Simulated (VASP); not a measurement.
# Cohesive energy: k spacing (1/Å) in 8 materials

VASP 6.6.1, cohesive energy. Wanted: cohesive energy within 0.01 eV/atom.

Each entry is the loosest tested value from which on all tighter ones lie within half of the tolerance of the tightest run of that material's series.

| Material | Functional | k spacing (1/Å) |
|---|---|---|
| InP (F-43m) | PBE | 0.3 |
| MnO (Fm-3m) | PBEsol | 0.3 |
| Si (Fd-3m) | PBE | 0.3 |
| ZnS (F-43m) | PBE | 0.3 |
| MoTe₂ (P6_3/mmc) | LDA | 0.4 |
| ZnS (P6_3mc) | RPBE | 0.4 |
| Bi₂Te₃ (R-3m) | PBEsol | 0.55 |
| C (Fd-3m) | PBE | 0.55 |

Timing: 8 timed runs behind this (inputs of 2 to 6 atoms) needed 12 to 62 min of wall time each (median 27 min), on 4 MPI ranks of various AMD EPYC and Intel Xeon processors. The hosts were shared, so the times are rough.
